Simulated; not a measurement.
# Sn: relaxation

Aim: relax Sn.

Computed with an electronic-structure code (DFT PBEsol, scalar-relativistic, plane waves, PAW, unless a step's input says otherwise).

**Measured values to compare with.**

Gray tin (α-Sn): measured properties of the diamond-structure phase

In gray tin each atom is bound covalently to four tetrahedral neighbours in the diamond structure (Fd-3m), and reference works give a cubic lattice constant of 6.4892 Å at room temperature [4] and a density of 5.75 g/cm³ [7]. This open structure is the stable one only below the transition to metallic white tin at 286.2 K, so gray tin at room temperature is metastable.

The two phases lie close in energy. Forming gray tin from white tin at the transition has a compiled enthalpy of −2.25 kJ/mol [2]. That figure includes the thermal and zero-point energies of both phases, whose difference is not negligible beside so small a quantity, and it should not be equated with a static energy difference.

The lattice vibrations were measured on a bulk crystal at 90 K by inelastic neutron scattering, and the frequencies are quoted here from a compilation. The optical mode at Γ lies at 6.00 ± 0.06 THz [1]. At X the modes are TA 1.25 ± 0.06, LA/LO 4.67 ± 0.06 and TO 5.51 ± 0.08 THz; at L they are TA 1.00 ± 0.04, LA 4.15 ± 0.04, LO 4.89 ± 0.08 and TO 5.74 ± 0.12 THz [1]. The compiled molar heat capacity at constant pressure is 19.09 J/(mol K) at 100 K [1] and 25.656 J/(mol K) at the transition [2]. A compiled standard entropy of 44.8 J/(mol K) [8] is slightly above the usual value, near 44.

The bonding leaves no gap between filled and empty states: the compiled band gap at 300 K is 0.0 eV [6], as expected of a zero-gap semimetal. The light electron at Γ8 has a density-of-states mass of 0.0236 ± 0.0002 m₀ at 1.3 K [10]. Interband magnetoreflection gives hole masses of 0.195 m₀ at Γ8 and 0.058 m₀ at Γ7 [10]. Infrared reflectance at room temperature gives a high-frequency dielectric constant of 24 [9].

At higher energies, reflectance shows a valence-band splitting of 0.47 eV in the E1 peak [14]. The same compilation places the X4 to X1 transition at 3.5 eV at room temperature [14], but this is an old assignment of the E2 peak, and the number is safer as a peak position than as a level separation at X.

One value comes from a strained film. For 20 nm of α-Sn grown by molecular-beam epitaxy on InSb(100), under about 0.22 % in-plane compression, conversion electron Mössbauer spectroscopy at room temperature gives a ¹¹⁹Sn isomer shift of 2.13 ± 0.01 mm/s relative to SnO₂ [5]. The α-Sn peak dominates the spectra, with a small SnO₂ peak beside it [5].

Some values filed under gray tin belong to white tin and are no test of the diamond structure. Among them are the superconducting critical temperature of 3.722 ± 0.001 K [13], the resistivity of 11.4 × 10⁻⁶ Ω cm at 20 °C [11] and the sublimation enthalpy of 301.2 ± 1.7 kJ/mol at 298.15 K [3]. A linear expansion coefficient of 21.2 × 10⁻⁶ /K at room temperature [12] probably belongs there too, since gray tin expands far less.

Sources

[1] a printed reference work, on heat capacities and phonon frequencies of group IV semiconductors
[2] a printed reference work, on thermodynamic properties of polymorphic elements and minerals
[3] a printed reference work, on standard thermochemical values of elements and compounds
[4] a printed reference work, on crystal structure and properties of common semiconductors
[5] "Structural and electronic properties of the pure and stable elemental 3D topological Dirac semimetal $\alpha$-Sn" (2019, arXiv:1912.01470)
[6] a printed reference work, on band gaps and properties of common semiconductors
[7] a printed reference work, on properties of elemental and III-V semiconductors
[8] a printed reference work, on standard thermodynamic properties of inorganic and organic substances
[9] a printed reference work, on dielectric, optical and structural data of semiconductors
[10] a printed reference work, on effective masses and transport in group IV semiconductors
[11] a printed reference work, on electrical resistivities of metals, alloys and insulators
[12] a printed reference work, on dielectric and thermal expansion data for electronic materials
[13] a printed reference work, on critical temperatures and properties of superconducting elements
[14] a printed reference work, on interband reflectance and modulation spectroscopy of semiconductors

The values used for the comparison:

From “Unusual Valence State in the Antiperovskites Sr3SnO and Sr3PbO Revealed by X-ray Photoelectron Spectroscopy”, 2019, arxiv:1909.12270, for a bulk crystal of Sn: lattice constant a 6.489 Å.

The runs below are set against these values where they give the same quantity.

### Step 1. Starting point

It takes space group Fd-3m (No. 227, cubic). Conventional cell: a = 6.491 Å, b = 6.491 Å, c = 6.491 Å, α = 90.00°, β = 90.00°, γ = 90.00°. Around Sn (site symmetry -43m) lie 4 Sn at 2.81 Å.

Coordinates:

```
Sn
1.0
     0.00000    3.24560    3.24560
     3.24560    0.00000    3.24560
     3.24560    3.24560    0.00000
Sn
2
Direct
  0.50000 0.50000 0.50000
  0.75000 0.75000 0.75000
```

The structure comes from the Crystallography Open Database.

### Step 2. Probe: one point at the start

The input, input.yaml:

```yaml
crystal:
  lattice:
    - [0.0, 3.2456, 3.2456]
    - [3.2456, 0.0, 3.2456]
    - [3.2456, 3.2456, 0.0]
  atoms:
    - { symbol: Sn, position: [0.5, 0.5, 0.5] }
    - { symbol: Sn, position: [0.75, 0.75, 0.75] }
basis:
  ecutwfc: 420
kpoints:
  mp_grid: { grid: [6, 6, 6] }
hamiltonian:
  xc: pbesol
scf:
  occupations: { method: gaussian, width: 0.1 }
output:
  forces: true
  stress: true
  eigenvalues: true
```

Command:

```sh
$ dft run input.yaml --threads 4 --pin off --max-ram 12288MiB --backend cpu --events-out ev --progress --plain --runs-dir out
```

Standard output (excerpt; [...] marks lines left out):

```text
[...]
SCF converged after 6 iterations
Free energy (F): -11899.467638 eV
[...]
E sigma→0 (E₀):  -11899.467036 eV
Entropy (-TS):   -0.001203 eV (-0.601 meV/atom)
Fermi energy:    7.604343 eV
[...]
--- Forces (eV/Å), atoms counted from 1 ---
  atom   1  Sn     0.00000000     0.00000000     0.00000000
  atom   2  Sn     0.00000000     0.00000000     0.00000000
[...]
--- Stress (GPa, compression-positive) ---
        1.055946       0.000000      -0.000000
       -0.000000       1.055946      -0.000000
       -0.000000       0.000000       1.055946
  P = ⅓ Tr σ = 1.0559 GPa (10.559 kbar)
--- Band table (eV; the first three rows and the last of 16) ---
  k-point 0: bands = ["-13.9478", "-13.9478", "-13.9478", "-13.8872", "-13.8872", "-13.5766", "-13.5766", "-13.5766", "-13.5673", "-13.5673", "-2.9526", "6.9761", "7.7595", "7.7595", "7.7595", "9.8199", "9.8199", "9.8199"]
[...]
```

Run time: 0.93 s. Hardware: 4 threads of Arm Neoverse V1, shared host; peak memory 0.31 GiB.

The probe gives pressure 1.1 GPa, largest force 0.00 eV/Å, gap on this mesh none (metal). The gap decides the next run's mesh: 12×12×12 points.

### Step 3. Relaxing cell and atoms

input.yaml: that of step 2 with these lines changed.

```diff
@@ -11,3 +11,3 @@
 kpoints:
-  mp_grid: { grid: [6, 6, 6] }
+  mp_grid: { grid: [12, 12, 12] }
 hamiltonian:
@@ -20 +20,6 @@
   eigenvalues: true
+relax:
+  adjacent_minimum: "off"
+  f_tol: 0.005
+  max_steps: 80
+  cell: { stress_tol: 0.05 }
```

Command:

```sh
$ dft run input.yaml --threads 4 --pin off --max-ram 12288MiB --backend cpu --events-out ev --progress --plain --runs-dir out
```

Standard output:

```text
Warning: RAYON_NUM_THREADS=4 ignored (pool sized by the plan → 4); use --threads N
Engine: dft, aarch64-unknown-linux-gnu
Pseudopotentials: kind: paw
Pseudopotential: Sn, paw, valence charge 14, recommended cutoff 420 eV (normal), Sn.paw
Functional definition: PBEsol
  exchange = pbesol_x
  correlation = pbesol_c
Crystal: 2 atoms, lattice volume = 68.378 Å³
Basis set: ecut = 420 eV, 1363 PW (Γ), exchange–correlation on 64×64×64 points (8 copies of the dense FFT grid, shifted against one another)
Bands: 18, of which v1, the nominal top of the filled ones, is band 14 counted from 1 (13 counted from 0)
Symmetry: 48 space group operations
Space group: Fd-3m (ITA 227), of the structure as read, at distance tolerance 4.1e-5 Å
k-points: 72 of 1728
Non-local potential: Sn, projectors of the file, l = 0: 2, l = 1: 2, l = 2: 2, l = 3: 2
PAW form: soft (Blöchl's): semilocal exchange-correlation on the pseudo side does not see the compensation charge
PAW frozen core: Sn, regenerated for the run's functional, and the local potential with it (the file was generated under x = pbe(κ = 0.804, μ = 0.2195149727645171), c = pbe(β = 0.06672455060314922))
PAW one-centre angular grid: Sn, 590 points (default); XC on 64 Gauss nodes
Initial density: superposition of atomic densities (neutral atoms: chi_scale 0, normalization atom), corrected by the library's trained network
Initial wavefunctions: pseudopotential atomic-orbital guess
Functional: x = pbesol(κ = 0.804, μ = 0.12345679012345678), c = pbesol(β = 0.046)
SCF iter   1: F=—  HF=-11899.505492 eV  |F-HF|=—  |Δ(HF+E_count)|=         —  Δρ=2.50e-3  dr2=4.30e-3  ethr=1.77e-3  ⟨swp⟩=5.8  Hψ=6830  notcnv=0
preconditioner: auto → Kerker (q_TF=auto, 2.351 Å⁻¹)  [metal: Δε(μ)=0.103 eV  Ē_g=20.008 eV  σ=0.100 eV  W_gap=0.46  n_scr=14 (ndim 8)  ℏωp=23.8 eV  f_vac=0.094  D(μ)=0.23/eV (n_scr^D=0)]
SCF iter   2: F=—  HF=-11899.502873 eV  |F-HF|=—  |Δ(HF+E_count)|=   2.62e-3  Δρ=1.49e-3  dr2=2.05e-3  ethr=1.54e-5  ⟨swp⟩=1.6  Hψ=2147  notcnv=0
SCF iter   3: F=—  HF=-11899.502720 eV  |F-HF|=—  |Δ(HF+E_count)|=   1.53e-4  Δρ=5.21e-4  dr2=2.82e-4  ethr=7.31e-6  ⟨swp⟩=2.0  Hψ=2304  notcnv=0
SCF iter   4: F=—  HF=-11899.502836 eV  |F-HF|=—  |Δ(HF+E_count)|=   1.17e-4  Δρ=4.76e-4  dr2=1.93e-4  ethr=1.01e-6  ⟨swp⟩=2.0  Hψ=2304  notcnv=0
SCF iter   5: F=—  HF=-11899.502806 eV  |F-HF|=—  |Δ(HF+E_count)|=   3.05e-5  Δρ=8.44e-5  dr2=3.63e-6  ethr=6.89e-7  ⟨swp⟩=2.0  Hψ=2304  notcnv=0
SCF iter   6: F=—  HF=-11899.502810 eV  |F-HF|=—  |Δ(HF+E_count)|=   4.13e-6  Δρ=1.56e-5  dr2=1.57e-7  ethr=1.30e-8  ⟨swp⟩=2.0  Hψ=2308  notcnv=0
SCF iter   7: F=-11899.502810 eV  HF=-11899.502810 eV  |F-HF|=1.64e-8  |Δ(HF+E_count)|=   3.29e-7  Δρ=2.67e-6  dr2=4.96e-9  ethr=3.57e-10  ⟨swp⟩=6.9  Hψ=5812  notcnv=0
SCF 1 converged in 7 iterations: F = -11899.502810 eV  dr2 = 4.96e-9
relax step   1: F+E_penalty+E_count = -11899.50281044 eV  Δ(F+E_penalty+E_count) = +0.000e0 eV  max|allowed force component| = 4.626e-18 eV/Å  Δτ_max = 0.0000 Å  P = +0.989 GPa  Ω = 68.378 Å³  (7 SCF iters, dr2 threshold 1.00e-7 eV, accepted)
Crystal: 2 atoms, lattice volume = 70.812 Å³
Basis set: ecut = 420 eV, 1411 PW (Γ), exchange–correlation on 64×64×64 points (8 copies of the dense FFT grid, shifted against one another)
Initial density: handed on by an earlier stage of this run
Initial wavefunctions: those handed on with the density
iter 1 solved again at ethr=3.14e-6 eV; its pass at ethr=3.10e-3 eV (dr2=8.79e-4 eV) is discarded
SCF iter   1: F=—  HF=-11899.505707 eV  |F-HF|=—  |Δ(HF+E_count)|=         —  Δρ=1.06e-3  dr2=8.84e-4  ethr=3.14e-6  ⟨swp⟩=2.4  Hψ=8679  notcnv=0
preconditioner: auto → Kerker (q_TF=auto, 2.337 Å⁻¹)  [metal: Δε(μ)=0.089 eV  Ē_g=19.952 eV  σ=0.100 eV  W_gap=0.45  n_scr=14 (ndim 8)  ℏωp=23.3 eV  f_vac=0.095  D(μ)=0.25/eV (n_scr^D=0)]
SCF iter   2: F=—  HF=-11899.505719 eV  |F-HF|=—  |Δ(HF+E_count)|=   1.13e-5  Δρ=7.13e-4  dr2=4.88e-4  ethr=3.14e-6  ⟨swp⟩=1.0  Hψ=1296  notcnv=0
SCF iter   3: F=—  HF=-11899.505750 eV  |F-HF|=—  |Δ(HF+E_count)|=   3.16e-5  Δρ=1.68e-4  dr2=4.98e-5  ethr=1.74e-6  ⟨swp⟩=1.0  Hψ=1296  notcnv=0
SCF iter   4: F=—  HF=-11899.505775 eV  |F-HF|=—  |Δ(HF+E_count)|=   2.46e-5  Δρ=7.09e-5  dr2=6.68e-6  ethr=1.78e-7  ⟨swp⟩=2.0  Hψ=1579  notcnv=0
SCF iter   5: F=-11899.505780 eV  HF=-11899.505780 eV  |F-HF|=2.85e-7  |Δ(HF+E_count)|=   5.29e-6  Δρ=1.22e-5  dr2=1.11e-7  ethr=7.14e-10  ⟨swp⟩=5.5  Hψ=6968  notcnv=0
SCF 2 converged in 5 iterations: F = -11899.505780 eV  dr2 = 1.11e-7
relax step   2: F+E_penalty+E_count = -11899.50578046 eV  Δ(F+E_penalty+E_count) = -2.970e-3 eV  max|allowed force component| = 1.739e-17 eV/Å  Δτ_max = 0.0000 Å  P = -0.494 GPa  Ω = 70.812 Å³  energy of the carried Pulay correction = -4.100e-4 eV  (5 SCF iters, dr2 threshold 2.00e-7 eV, accepted)
Crystal: 2 atoms, lattice volume = 69.982 Å³
iter 1 solved again at ethr=4.06e-7 eV; its pass at ethr=3.10e-3 eV (dr2=1.14e-4 eV) is discarded
SCF iter   1: F=—  HF=-11899.507268 eV  |F-HF|=—  |Δ(HF+E_count)|=         —  Δρ=3.56e-4  dr2=9.61e-5  ethr=4.06e-7  ⟨swp⟩=3.0  Hψ=8072  notcnv=0
preconditioner: auto → none  [insulator: Δε(μ)=0.116 eV  Ē_g=19.992 eV  σ=0.100 eV  W_gap=0.56  n_scr=14 (ndim 8)  ℏωp=23.5 eV  f_vac=0.084  D(μ)=0.25/eV (n_scr^D=0)  ε∞_Penn≈2.4]
SCF iter   2: F=—  HF=-11899.507266 eV  |F-HF|=—  |Δ(HF+E_count)|=   2.79e-6  Δρ=1.72e-4  dr2=1.94e-5  ethr=3.43e-7  ⟨swp⟩=1.0  Hψ=1296  notcnv=0
SCF iter   3: F=-11899.507268 eV  HF=-11899.507268 eV  |F-HF|=5.05e-8  |Δ(HF+E_count)|=   2.77e-6  Δρ=1.54e-5  dr2=8.07e-8  ethr=7.14e-10  ⟨swp⟩=5.3  Hψ=6682  notcnv=0
SCF 3 converged in 3 iterations: F = -11899.507268 eV  dr2 = 8.07e-8
relax step   3: F+E_penalty+E_count = -11899.50726849 eV  Δ(F+E_penalty+E_count) = -1.488e-3 eV  max|allowed force component| = 1.156e-17 eV/Å  Δτ_max = 0.0000 Å  P = -0.021 GPa  Ω = 69.982 Å³  energy of the carried Pulay correction = -2.718e-4 eV  (3 SCF iters, dr2 threshold 2.00e-7 eV, accepted)
Initial wavefunctions: pseudopotential atomic-orbital guess (no wavefunctions were taken with the density)
iter 1 solved again at ethr=3.58e-7 eV; its pass at ethr=3.10e-3 eV (dr2=1.00e-4 eV) is discarded
SCF iter   1: F=—  HF=-11899.507540 eV  |F-HF|=—  |Δ(HF+E_count)|=         —  Δρ=2.04e-5  dr2=7.30e-8  ethr=3.58e-7  ⟨swp⟩=2.7  Hψ=9736  notcnv=0
eigensolver tolerance schedule: the retry pair's looser diagonalisation over-reported the residual by 1370.75 of it (diagonalisation noise at 0.19 of the residual, at the tolerance the schedule requests for it); recorded, not acted on — ethr = c·dr2/N_el stays at c = 1.0e-1
preconditioner: auto → none  [insulator: Δε(μ)=0.115 eV  Ē_g=19.992 eV  σ=0.100 eV  W_gap=0.55  n_scr=14 (ndim 8)  ℏωp=23.5 eV  f_vac=0.086  D(μ)=0.25/eV (n_scr^D=0)  ε∞_Penn≈2.4]
SCF iter   2: F=—  HF=-11899.507539 eV  |F-HF|=—  |Δ(HF+E_count)|=   8.19e-7  Δρ=1.11e-5  dr2=2.64e-8  ethr=2.61e-10  ⟨swp⟩=2.8  Hψ=2429  notcnv=0
SCF iter   3: F=—  HF=-11899.507539 eV  |F-HF|=—  |Δ(HF+E_count)|=   5.27e-8  Δρ=2.13e-6  dr2=2.01e-9  ethr=9.42e-11  ⟨swp⟩=3.0  Hψ=2310  notcnv=0
SCF iter   4: F=—  HF=-11899.507539 eV  |F-HF|=—  |Δ(HF+E_count)|=  5.40e-10  Δρ=2.89e-7  dr2=5.16e-11  ethr=7.19e-12  ⟨swp⟩=2.0  Hψ=2305  notcnv=0
SCF iter   5: F=-11899.507539 eV  HF=-11899.507539 eV  |F-HF|=0.00e0  |Δ(HF+E_count)|=  2.00e-11  Δρ=6.81e-8  dr2=1.10e-12  ethr=1.00e-12  ⟨swp⟩=6.9  Hψ=6641  notcnv=0
SCF 4 converged in 5 iterations: F = -11899.507539 eV  dr2 = 1.10e-12
relax step   4: F+E_penalty+E_count = -11899.50753885 eV  Δ(F+E_penalty+E_count) = -2.704e-4 eV  max|allowed force component| = 3.932e-17 eV/Å  Δτ_max = 0.0000 Å  P = -0.023 GPa  Ω = 69.982 Å³  stress off target by 2.25e-2 GPa  SCF on the basis re-selected at this cell (its energy is not comparable with the rows above)  (5 SCF iters)
basis re-selected at this cell: Δ(F+E_penalty+E_count) = -2.704e-4 eV, ΔP = -0.001 GPa vs the last step (what re-selecting the basis moved, of the pressure what is left beyond the Pulay correction that the steps carried, after the strain that the cell walked since its last selection, with what the two solves' SCF thresholds leave and, on support functions, any second-order correction that the steps lacked; it is no measure of the basis error at this ecutwfc). This SCF's stress stands 2.25e-2 GPa from its target on what of the cell is left free (relax.cell.stress_tol is 5.00e-2 GPa) and its largest allowed force component is 3.93e-17 eV/Å (relax.f_tol is 5.00e-3 eV/Å): within both
SCF converged after 5 iterations
Free energy (F): -11899.507539 eV
Harris-Foulkes:  -11899.507539 eV  (|F-HF|=0.00e0)
Internal energy: -11899.506296 eV  (E = F + TS)
E sigma→0 (E₀):  -11899.506918 eV
Entropy (-TS):   -0.001243 eV (-0.621 meV/atom)
Fermi energy:    7.356962 eV
--- Per-component energies (eV) ---
  E_band       = -258.348649
  E_kinetic    = 374.966183
  E_local      = -2334.134889  (includes V_loc(G=0)·N_el)
  E_nonlocal   = -60.448276
  E_hartree    = 1333.896289
  E_xc         = -757.330841
  E_vxc        = -192.600320  (∫ρ·V_xc dr)
  E_paw        = -8132.910917  (= ΣΔE_a)
  E_vpaw       = -713.923883  (= ΣTr[D̂ρ^β])
  E_aug_tail   = -0.000001  (compensation charges beyond the density's cutoff)
  E_ewald      = -2324.113524
  E_core_change = 0.569680  (= ΣΔE_core)
  E_smearing   = -0.001243  (= −TS)
  E_closure    = 0.000000  (closes the sum)
  Σ components = -11899.507539   (vs F -11899.507539, Δ=0.00e0)
--- Forces (eV/Å), atoms counted from 1 ---
  atom   1  Sn     0.00000000    -0.00000000    -0.00000000
  atom   2  Sn    -0.00000000    -0.00000000     0.00000000
  max |Σ_I F_I| component: 2.31e-17 eV/Å
--- Stress (GPa, compression-positive) ---
       -0.022503      -0.000000      -0.000000
       -0.000000      -0.022503      -0.000000
       -0.000000      -0.000000      -0.022503
  P = ⅓ Tr σ = -0.0225 GPa (-0.225 kbar)
--- Band table (eV; the first three rows and the last of 72) ---
  k-point 0: bands = ["-14.2041", "-14.2041", "-14.2041", "-14.1464", "-14.1464", "-13.8546", "-13.8546", "-13.8546", "-13.8477", "-13.8477", "-3.0966", "6.5183", "7.4615", "7.4615", "7.4615", "9.5218", "9.5218", "9.5218"]
  k-point 1: bands = ["-14.2093", "-14.2093", "-14.2024", "-14.1393", "-14.1393", "-13.8681", "-13.8681", "-13.8567", "-13.8354", "-13.8354", "-3.0308", "5.7273", "7.3250", "7.3250", "7.8143", "9.6975", "9.6975", "9.7881"]
  k-point 2: bands = ["-14.2192", "-14.2192", "-14.1979", "-14.1244", "-14.1244", "-13.8839", "-13.8839", "-13.8623", "-13.8227", "-13.8227", "-2.8362", "4.5232", "7.0325", "7.0325", "7.8353", "10.0717", "10.0717", "10.6233"]
  k-point 71: bands = ["-14.2689", "-14.2689", "-14.0700", "-14.0700", "-14.0036", "-14.0036", "-13.9624", "-13.9624", "-13.7670", "-13.7670", "-0.0218", "-0.0218", "4.4133", "4.4133", "10.7001", "10.7001", "11.3454", "11.3454"]
--- Relaxed structure (3 steps of the walk, 3 accepted, 1 SCFs on fresh bases) ---
  F+E_penalty+E_count = -11899.50753885 eV   max|allowed force component| = 3.932e-17 eV/Å   (the final SCF, on the basis selected at the relaxed cell)
  cell:  # Å, volume = 69.9816 Å³
    - [9.17166965921206e-34, 3.2707792320828806, 3.2707792320828806]
    - [3.2707792320828806, -2.2419636944740594e-33, 3.2707792320828806]
    - [3.2707792320828806, 3.2707792320828806, -2.0381488131582358e-34]
  atoms:
    - { symbol: Sn, position: [0.5, 0.5, 0.5] }
    - { symbol: Sn, position: [0.7500000000000001, 0.7500000000000001, 0.7500000000000001] }
```

Run time: 7.5 s. Hardware: 4 threads of Arm Neoverse V1, shared host; peak memory 0.41 GiB.

Relaxation path:

| step | E - E(step 1) (eV/cell) | largest force component (eV/Å) | pressure (GPa) | volume (Å³) |
| --- | --- | --- | --- | --- |
| 1 | 0.0000 | 0.0000 | 0.99 | 68.38 |
| 2 | -0.0030 | 0.0000 | -0.49 | 70.81 |
| 3 | -0.0045 | 0.0000 | -0.02 | 69.98 |
| 4 | -0.0047 | 0.0000 | -0.02 | 69.98 |

Step 1 is the start. Step 4 repeats the geometry before it on a plane-wave basis chosen anew for that cell, so its energy need not be comparable with the rows above.

Lengths and angles in the start's conventional setting:

|  | before | after | change |
| --- | --- | --- | --- |
| a (Å) | 6.491 | 6.542 | +0.8 % |
| b (Å) | 6.491 | 6.542 | +0.8 % |
| c (Å) | 6.491 | 6.542 | +0.8 % |
| volume (Å³/atom) | 34.19 | 34.99 | +2.3 % |
| shortest distance (Å) | 2.811 | 2.833 | +0.8 % |
| space group (0.01 Å) | Fd-3m | Fd-3m | same |

Forces and stress were held to the start's 48 operations: a distortion of lower symmetry was not tested.

### Step 4. What came out

| quantity | value |
| --- | --- |
| relaxed cell (conventional) | a = 6.542 Å, b = 6.542 Å, c = 6.542 Å, α = 90.00°, β = 90.00°, γ = 90.00° |
| space group (0.01 Å) | Fd-3m (No. 227) |
| volume | 34.99 Å³/atom |
| gap on the mesh | none (metal) |

Relaxation raised the volume by 2.3 %. A measured lattice constant a of Sn is 6.489 Å (quoted in “Unusual Valence State in the Antiperovskites Sr3SnO and Sr3PbO Revealed by X-ray Photoelectron Spectroscopy”, 2019, arxiv:1909.12270); the calculated 6.542 Å misses it by +0.8 %. That is the cell relaxed with PBEsol, without thermal expansion or zero-point motion.
